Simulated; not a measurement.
**SnAs: one crystal by all-electron and frozen-core methods**

Does the method matter for SnAs? The same cell, functional and mesh are run with full-potential LAPW, PAW with frozen cores and datasets made for this crystal.

Program: an electronic-structure code. Level of theory: DFT PBE, scalar-relativistic. These are calculated values, not measurements.

## (1) The structure to begin with

It takes space group Fm-3m (No. 225, cubic). The conventional cell has a = 5.754 Å, b = 5.754 Å, c = 5.754 Å, α = 90.00°, β = 90.00°, γ = 90.00°. Sn (site symmetry m-3m) is surrounded by 6 As at 2.88 Å. As (site symmetry m-3m) has 6 Sn at 2.88 Å as nearest neighbours.

Coordinates:

```cif
data_structure
_symmetry_space_group_name_H-M 'P 1'
_symmetry_Int_Tables_number 1
_cell_length_a 4.0685
_cell_length_b 4.0685
_cell_length_c 4.0685
_cell_angle_alpha 60.000
_cell_angle_beta 60.000
_cell_angle_gamma 60.000
_cell_volume 47.62
loop_
_atom_site_label
_atom_site_type_symbol
_atom_site_fract_x
_atom_site_fract_y
_atom_site_fract_z
_atom_site_occupancy
Sn1 Sn 0.50000 0.50000 0.50000 1
As1 As 0.00000 0.00000 0.00000 1
```

Structure from a Materials Project entry, not relaxed further.

Atoms are numbered in the order of the input: Sn1, As2.

## (2) Full-potential LAPW

Input file input.yaml:

```yaml
crystal:
  lattice:
    - [0.0, 2.8768709376, 2.8768709376]
    - [2.8768709376, 0.0, 2.8768709376]
    - [2.8768709376, 2.8768709376, 0.0]
  atoms:
    - { symbol: Sn, position: [0.5, 0.5, 0.5] }
    - { symbol: As, position: [0.0, 0.0, 0.0] }
kpoints:
  mp_grid: { grid: [11, 11, 11] }
  band_path:
    path:
      - [0.0, 0.0, 0.0]
      - [0.5, 0.0, 0.5]
      - [0.625, 0.25, 0.625]
      - [0.375, 0.375, 0.75]
      - [0.0, 0.0, 0.0]
      - [0.5, 0.5, 0.5]
      - [0.5, 0.25, 0.75]
      - [0.5, 0.0, 0.5]
    npoints: 8
scf:
  occupations: { method: fermi_dirac, width: 0.03 }
hamiltonian:
  xc: pbe
  pseudopotentials: { kind: all_electron, lapw: { basis_error: 0.001 } }
output:
  forces: true
  stress: true
  eigenvalues: true
  populations: true
  dos: { projected: true, de: 0.2, e_range: [-14, 8] }
```

Log (excerpt; [...] marks lines left out):

```text
Sn: projections on atomic orbitals take those of the free atom 1s2 2s2 2p6 3s2 3p6 3d10 4s2 4p6 4d10 5s2 5p2, of charge +0.00 (hamiltonian.pseudopotentials.projection_atoms)
As: projections on atomic orbitals take those of the free atom 1s2 2s2 2p6 3s2 3p6 3d10 4s2 4p3, of charge +0.00 (hamiltonian.pseudopotentials.projection_atoms)
LAPW: plane waves up to 7.599 Å⁻¹, error target 1.0e-3 eV per atom; small_component_spin mean_spin; As in spheres of 1.388 Å, 23 of its electrons in bands, Dirac shells []; Sn in spheres of 1.489 Å, 22 of its electrons in bands, Dirac shells []
[...]
Pseudopotentials: kind: all_electron
Pseudopotential: Sn, LAPW, valence charge 22, Koelling and Harmon's equation, gaussian nucleus
Pseudopotential: As, LAPW, valence charge 23, Koelling and Harmon's equation, gaussian nucleus
Functional definition: PBE
[...]
Crystal: 2 atoms, lattice volume = 47.620 Å³
Basis set: ecut = 219.9987413542095 eV, 339 PW (Γ), exchange–correlation at level 2
Bands: 27, of which v1, the nominal top of the filled ones, is band 23 counted from 1 (22 counted from 0)
Symmetry: 48 space group operations
Space group: Fm-3m (ITA 225), of the structure as read, at distance tolerance 3.6e-5 Å
k-points: 56 of 1331
[...]
SCF iter   1: F=—  HF=-229613.579516 eV  |F-HF|=—  |Δ(HF+E_count)|=         —  Δρ=1.96e-2  dr2=3.39e-1  ethr=7.53e-4  ⟨swp⟩=2.3  Hψ=9624  notcnv=0
[...]
SCF iter  10: F=-229613.477486 eV  HF=-229613.477486 eV  |F-HF|=1.34e-9  |Δ(HF+E_count)|=   5.73e-9  Δρ=2.19e-6  dr2=1.74e-9  ethr=2.81e-10  ⟨swp⟩=2.0  Hψ=4424  notcnv=0
[...]
NSCF: frozen V_eff on 57 k-points
SCF converged after 10 iterations
Free energy (F): -229613.477486 eV
[...]
E sigma→0 (E₀):  -229613.476683 eV
Entropy (-TS):   -0.001607 eV (-0.803 meV/atom)
Fermi energy:    12.864333 eV
[...]
--- Forces (eV/Å), atoms counted from 1 ---
  atom   1  Sn    -0.00000000     0.00000000     0.00000000
  atom   2  As    -0.00000000    -0.00000000     0.00000000
[...]
--- Stress (GPa, compression-positive) ---
        1.752316       0.000000      -0.000000
        0.000000       1.752316      -0.000000
       -0.000000      -0.000000       1.752316
  P = ⅓ Tr σ = 1.7523 GPa (17.523 kbar)
--- Band table (eV; the first three rows and the last of 56) ---
[...]
--- Löwdin populations: 2 sites ---
  site symbol       q [e]
     0     Sn     49.7122
     1     As     33.2355
  spilling = 0.000631 (of n_electrons = 83.000000)
```

Wall time 38 s (1 thread, shared host).

This run gives: pressure 1.75 GPa; no gap.

At the corners of the path (eV, zero at the Fermi level):

```tsv
point	band 20	band 21	band 22	band 23	band 24	band 25	band 26
Γ	-2.81	-1.12	-1.12	-1.12	5.38	5.38	5.38
X	-5.75	-5.58	-3.28	-3.28	2.75	7.38	7.38
U	-7.17	-5.24	-2.66	-1.83	4.49	4.93	6.05
K	-7.17	-5.24	-2.66	-1.83	4.49	4.93	6.05
Γ	-2.81	-1.12	-1.12	-1.12	5.38	5.38	5.38
L	-8.44	-0.66	-0.66	0.83	1.34	1.34	2.28
W	-7.05	-4.78	-4.78	0.82	2.11	5.94	5.94
X	-5.75	-5.58	-3.28	-3.28	2.75	7.38	7.38
```

States per cell, counted by energy window (eV from the Fermi level, on a grid of 0.20 eV):

```tsv
from	to	total	As 4p	Sn 5p	Sn 5s	As 4s
-10	-9	0.00	0.00	0.00	0.00	0.00
-9	-8	0.06	0.03	0.00	0.03	0.00
-8	-7	0.92	0.31	0.03	0.52	0.05
-7	-6	0.69	0.20	0.03	0.36	0.10
-6	-5	0.34	0.12	0.06	0.11	0.06
-5	-4	0.61	0.29	0.23	0.06	0.03
-4	-3	0.99	0.53	0.38	0.05	0.03
-3	-2	1.24	0.73	0.43	0.05	0.03
-2	-1	1.25	0.78	0.34	0.07	0.03
-1	0	0.85	0.49	0.21	0.10	0.03
0	1	0.98	0.41	0.30	0.19	0.05
1	2	0.38	0.07	0.24	0.02	0.03
2	3	1.15	0.21	0.74	0.04	0.10
3	4	1.29	0.30	0.52	0.06	0.05
4	5	1.30	0.34	0.49	0.05	0.02
```

## (3) PAW with frozen cores

input.yaml, as its differences from that of step 2:

```diff
@@ -25,3 +25,3 @@
   xc: pbe
-  pseudopotentials: { kind: all_electron, lapw: { basis_error: 0.001 } }
+  pseudopotentials: { kind: paw }
 output:
@@ -30,3 +30,5 @@
   eigenvalues: true
+  efg: { contact_densities: true }
   populations: true
+  bader: true
   dos: { projected: true, de: 0.2, e_range: [-14, 8] }
```

Log:

```text
Sn: output.efg is read without spin–orbit coupling, which moves field gradients at and beside such atoms by some per cent and up to a factor of two; PAW files take it under magnetization.noncollinear and magnetization.spin_orbit
Engine: dft
Pseudopotentials: kind: paw
Pseudopotential: Sn, paw, valence charge 14, recommended cutoff 420 eV (normal)
Pseudopotential: As, paw, valence charge 15, recommended cutoff 420 eV (normal)
[... 1 set-up line as earlier in the session ...]
  parameter kappa = 0.804
  parameter beta = 0.06672455060314922
  exchange = pbe_x(kappa = kappa, mu = beta*pi^2/3)
  correlation = pbe_c(beta = beta)
Crystal: 2 atoms, lattice volume = 47.620 Å³
Basis set: ecut = 420 eV, 941 PW (Γ), exchange–correlation on 60×60×60 points (8 copies of the dense FFT grid, shifted against one another)
Bands: 19, of which v1, the nominal top of the filled ones, is band 15 counted from 1 (14 counted from 0)
[... 2 set-up lines as earlier in the session ...]
k-points: 56 of 1331
Non-local potential: Sn, projectors of the file, l = 0: 2, l = 1: 2, l = 2: 2, l = 3: 2
Non-local potential: As, projectors of the file, l = 0: 2, l = 1: 2, l = 2: 3, l = 3: 1
PAW form: soft (Blöchl's): semilocal exchange-correlation on the pseudo side does not see the compensation charge
PAW one-centre angular grid: Sn, 590 points (default); XC on 64 Gauss nodes
PAW one-centre angular grid: As, 590 points (default); XC on 64 Gauss nodes
Initial density: superposition of atomic densities (neutral atoms: chi_scale 0, normalization atom), corrected by the library's trained network
Initial wavefunctions: pseudopotential atomic-orbital guess
Functional: x = pbe(κ = 0.804, μ = 0.2195149727645171), c = pbe(β = 0.06672455060314922)
SCF iter   1: F=—  HF=-10880.465516 eV  |F-HF|=—  |Δ(HF+E_count)|=         —  Δρ=1.11e-3  dr2=6.67e-4  ethr=1.77e-3  ⟨swp⟩=6.1  Hψ=5264  notcnv=0
preconditioner: auto → Kerker (q_TF=auto, 2.512 Å⁻¹)  [metal: Δε(μ)=0.051 eV  Ē_g=18.335 eV  σ=0.030 eV  W_gap=0.37  n_scr=14 (ndim 8)  ℏωp=23.5 eV  f_vac=0.000  D(μ)=0.54/eV (n_scr^D=0)]
SCF iter   2: F=—  HF=-10880.464605 eV  |F-HF|=—  |Δ(HF+E_count)|=   9.11e-4  Δρ=5.88e-4  dr2=2.67e-4  ethr=2.30e-6  ⟨swp⟩=2.1  Hψ=2096  notcnv=0
SCF iter   3: F=—  HF=-10880.464593 eV  |F-HF|=—  |Δ(HF+E_count)|=   1.22e-5  Δρ=3.02e-4  dr2=6.30e-5  ethr=9.22e-7  ⟨swp⟩=2.1  Hψ=1571  notcnv=0
SCF iter   4: F=—  HF=-10880.464603 eV  |F-HF|=—  |Δ(HF+E_count)|=   1.03e-5  Δρ=1.43e-4  dr2=6.98e-6  ethr=2.17e-7  ⟨swp⟩=2.4  Hψ=1439  notcnv=0
SCF iter   5: F=—  HF=-10880.464603 eV  |F-HF|=—  |Δ(HF+E_count)|=   3.39e-7  Δρ=6.47e-5  dr2=1.60e-6  ethr=2.41e-8  ⟨swp⟩=2.0  Hψ=1869  notcnv=0
SCF iter   6: F=—  HF=-10880.464603 eV  |F-HF|=—  |Δ(HF+E_count)|=   3.25e-8  Δρ=1.82e-5  dr2=1.75e-7  ethr=5.53e-9  ⟨swp⟩=2.0  Hψ=1874  notcnv=0
SCF iter   7: F=-10880.464603 eV  HF=-10880.464603 eV  |F-HF|=4.01e-8  |Δ(HF+E_count)|=   1.08e-8  Δρ=1.02e-5  dr2=3.56e-8  ethr=3.45e-10  ⟨swp⟩=5.2  Hψ=3924  notcnv=0
SCF 1 converged in 7 iterations: F = -10880.464603 eV  dr2 = 3.56e-8
NSCF: frozen V_eff on 57 k-points
SCF converged after 7 iterations
Free energy (F): -10880.464603 eV
Harris-Foulkes:  -10880.464603 eV  (|F-HF|=4.01e-8)
Internal energy: -10880.462997 eV  (E = F + TS)
E sigma→0 (E₀):  -10880.463800 eV
Entropy (-TS):   -0.001606 eV (-0.803 meV/atom)
Fermi energy:    10.892023 eV
--- Per-component energies (eV) ---
  E_band       = -304.130807
  E_kinetic    = 289.587930
  E_local      = -2499.089809  (includes V_loc(G=0)·N_el)
  E_nonlocal   = -702.946315
  E_hartree    = 1453.462929
  E_xc         = -461.966950
  E_vxc        = -175.568211  (∫ρ·V_xc dr)
  E_paw        = -5971.444370  (= ΣΔE_a)
  E_vpaw       = -123.049211  (= ΣTr[D̂ρ^β])
  E_aug_tail   = 0.000009  (compensation charges beyond the density's cutoff)
  E_ewald      = -2988.066419
  E_smearing   = -0.001606  (= −TS)
  E_closure    = -0.000000  (closes the sum)
  Σ components = -10880.464603   (vs F -10880.464603, Δ=0.00e0)
--- Forces (eV/Å), atoms counted from 1 ---
  atom   1  Sn     0.00000000    -0.00000000     0.00000000
  atom   2  As    -0.00000000     0.00000000     0.00000000
  max |Σ_I F_I| component: 3.19e-29 eV/Å
--- Stress (GPa, compression-positive) ---
        1.751154       0.000000       0.000000
       -0.000000       1.751154       0.000000
        0.000000       0.000000       1.751154
  P = ⅓ Tr σ = 1.7512 GPa (17.512 kbar)
--- PAW observables at the nuclei: V_zz in 10²¹ V/m², potentials from the cell's mean, atoms counted from 1 ---
  atom   1  Sn V_zz =    +0.000000   η = 0.0000   by run symmetry: forbidden
            electrostatic potential = -8173.541060 V   contact ρ = 1236408.041709 e/Å³
  atom   2  As V_zz =    +0.000000   η = 0.0000   by run symmetry: forbidden
            electrostatic potential = -4517.613572 V   contact ρ = 235511.432535 e/Å³
--- Band table (eV; the first three rows and the last of 56) ---
  k-point 0: bands = ["-24.6441", "-24.6441", "-24.6383", "-24.6383", "-24.6383", "-10.7219", "-10.7219", "-10.7148", "-10.7148", "-10.7148", "-2.2110", "8.0832", "9.7701", "9.7701", "9.7701", "16.2693", "16.2693", "16.2693", "16.8883"]
  k-point 1: bands = ["-24.6441", "-24.6441", "-24.6383", "-24.6383", "-24.6383", "-10.7228", "-10.7228", "-10.7145", "-10.7134", "-10.7134", "-2.1140", "7.3090", "9.7810", "9.7810", "10.3592", "15.6591", "15.6591", "15.6701", "16.9054"]
  k-point 2: bands = ["-24.6440", "-24.6440", "-24.6382", "-24.6381", "-24.6381", "-10.7258", "-10.7258", "-10.7138", "-10.7092", "-10.7092", "-1.8272", "5.9928", "9.8241", "9.8241", "11.1003", "14.5974", "14.5974", "14.7937", "17.0137"]
  k-point 55: bands = ["-24.6442", "-24.6435", "-24.6379", "-24.6377", "-24.6369", "-10.7536", "-10.7221", "-10.7086", "-10.7031", "-10.6852", "0.4993", "3.7486", "5.9913", "6.5302", "11.4096", "13.2448", "16.5181", "17.2824", "18.9791"]
--- Löwdin populations: 2 sites ---
  site symbol       q [e]
     0     Sn     13.6555
     1     As     15.2830
  spilling = 0.002121 (of n_electrons = 29.000000)
--- Bader charges: 2 sites ---
  site symbol  charge [e]  shift [e]
     0     Sn      0.6774     0.0000
     1     As     -0.6774     0.0000
  estimated error of the sums over rays = 3.0e-4 e
```

It took 23 s on 1 thread, shared host.

In short: pressure 1.75 GPa; no gap.

```tsv
atom	Bader charge (e)	basin volume (Å³)
Sn1	+0.68	22.20
As2	-0.68	25.42
```

## (4) Datasets made for this crystal

input.yaml, as its differences from that of step 3:

```diff
@@ -25,3 +25,3 @@
   xc: pbe
-  pseudopotentials: { kind: paw }
+  pseudopotentials: { kind: all_electron, datasets: crystal }
 output:
@@ -31,4 +31 @@
   efg: { contact_densities: true }
-  populations: true
-  bader: true
-  dos: { projected: true, de: 0.2, e_range: [-14, 8] }
```

Log (excerpt; [...] marks lines left out):

```text
[...]
Sn: output.efg is read without spin–orbit coupling, which moves field gradients at and beside such atoms by some per cent and up to a factor of two; PAW files take it under magnetization.noncollinear and magnetization.spin_orbit
[...]
[... 1 set-up line as earlier in the session ...]
Pseudopotential: Sn, paw, valence charge 14, recommended cutoff 240 eV (normal), Koelling and Harmon's equation, gaussian nucleus
Pseudopotential: As, paw, valence charge 15, recommended cutoff 240 eV (normal), Koelling and Harmon's equation, gaussian nucleus
[... 1 set-up line as earlier in the session ...]
[...]
Crystal: 2 atoms, lattice volume = 47.620 Å³
Basis set: ecut = 240 eV, 411 PW (Γ), exchange–correlation on 48×48×48 points (8 copies of the dense FFT grid, shifted against one another)
Bands: 14, of which v1, the nominal top of the filled ones, is band 10 counted from 1 (9 counted from 0)
[... 1 set-up line as earlier in the session ...]
[...]
  atom   1  Sn     0.00000000     0.00000000     0.00000000
  atom   2  As    -0.00000000     0.00000000     0.00000000
[...]
--- Stress (GPa, compression-positive) ---
        1.749832      -0.000000      -0.000000
       -0.000000       1.749832      -0.000000
       -0.000000      -0.000000       1.749832
  P = ⅓ Tr σ = 1.7498 GPa (17.498 kbar)
  It holds what live shells' own plane waves past their cutoff add
--- PAW observables at the nuclei: V_zz in 10²¹ V/m², potentials from the cell's mean, atoms counted from 1 ---
  atom   1  Sn V_zz =    -0.000000   η = 0.0000   by run symmetry: forbidden
            electrostatic potential = -8173.468231 V   contact ρ = 1236320.138864 e/Å³
  atom   2  As V_zz =    -0.000000   η = 0.0000   by run symmetry: forbidden
            electrostatic potential = -4517.559241 V   contact ρ = 235582.745341 e/Å³
--- Band table (eV; the first three rows and the last of 56) ---
  k-point 0: bands = ["-8.7554", "-8.7554", "-8.7481", "-8.7481", "-8.7481", "-0.2378", "10.0566", "11.7425", "11.7425", "11.7425", "18.2419", "18.2419"]
[...]
```

It took 21 s on 1 thread, shared host.

In short: pressure 1.75 GPa; no gap.

```tsv
atom	contact density (e/Å³)
Sn1	1236320
As2	235582.7
```

## (5) Comparison

| method | pressure (GPa) | SCF cycles, all passes |
| --- | --- | --- |
| LAPW | 1.75 | 10 |
| PAW | 1.75 | 7 |
| crystal datasets | 1.75 | 8 |

## (6) Results

```
           quantity                                           value
           pressure  LAPW 1.75, PAW 1.75, crystal datasets 1.75 GPa
         gap (LAPW)                                            none
Bader charges (PAW)                          Sn1 +0.68, As2 -0.68 e
```

In words: The pressure of 1.8 GPa pushes the cell to expand, with the atoms held in place. With 45 electrons in the bands of a cell, and no spin, a band must be partly filled: it is a metal at this level. As 4p carries the largest share, 46 %, of the projected states within 0.3 eV of the Fermi level. The projection holds only the free atom's occupied shells (Sn 5s, Sn 5p, As 4s, As 4p in this range). PAW lies less than 0.01 GPa from LAPW in pressure. LAPW took about 1.7 times as long as PAW (38 s against 23 s, on a shared host and with the outputs that each input asks for).
